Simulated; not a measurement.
GdMg: frozen-core PAW against all-electron methods

```
CELL_PARAMETERS angstrom
3.82400 0.00000 0.00000
0.00000 3.82400 0.00000
0.00000 0.00000 3.82400
ATOMIC_POSITIONS crystal
Gd 0.00000 0.00000 0.00000
Mg 0.50000 0.50000 0.50000
```

Atoms are numbered in the order listed.

The cell is COD entry 1522527, as deposited and not checked against the literature; nothing was relaxed.

Where the f shell is localised, expect the real compound to differ from this run without U.

The magnetic state is the one reached from the start moments; no search over orders was made, so it needn't be the ground state.

No spin–orbit coupling, which matters for the heavy atoms here.

All numbers are computed: DFT, PBE, PAW with the program's default frozen-core files, scalar-relativistic; DFT, PBE, all-electron PAW with datasets made for the crystal, scalar-relativistic; DFT, PBE, all-electron LAPW, scalar-relativistic.

For PAW: a Γ-centred 11×11×11 k mesh, Fermi–Dirac smearing of 0.05 eV, cutoff 420 eV, spin-polarised from start moments Gd1 7 μB. The crystal-made all-electron datasets (AE datasets) take a cutoff of 260 eV at this cell. LAPW targets a basis error of 0.25 meV/atom. The runs share mesh, smearing and spin set-up. Plane-wave (PAW) pressures include the program's estimate of the Pulay term.

Stress and pressure are positive in compression.

Levels count from the Fermi level.

```json
{"quantity": "pressure (GPa)", "PAW": "0.35", "AE datasets": "0.35", "LAPW": "0.35"}
{"quantity": "moment of the cell (μB)", "PAW": "7.581", "AE datasets": "7.578", "LAPW": "7.578"}
{"quantity": "highest filled spin-up level at M (eV)", "PAW": "-0.845", "AE datasets": "-0.843", "LAPW": "-0.843"}
{"quantity": "lowest empty spin-up level at M (eV)", "PAW": "0.034", "AE datasets": "0.033", "LAPW": "0.033"}
{"quantity": "highest filled spin-up level at R (eV)", "PAW": "-1.545", "AE datasets": "-1.544", "LAPW": "-1.544"}
{"quantity": "lowest empty spin-up level at R (eV)", "PAW": "1.850", "AE datasets": "1.848", "LAPW": "1.848"}
```

PAW's pressure differs from the LAPW value by about 0.01 GPa or less.

Time and hardware: 3 timed runs behind this (inputs of 2 atoms) took 26 to 76 s of wall time each, on one thread (processor not recorded). Launch command: `dft run input.yaml --threads 1 --pin off --max-ram 3072MiB --backend cpu --events-out ev --progress --plain --runs-dir out`. The program was a development build.
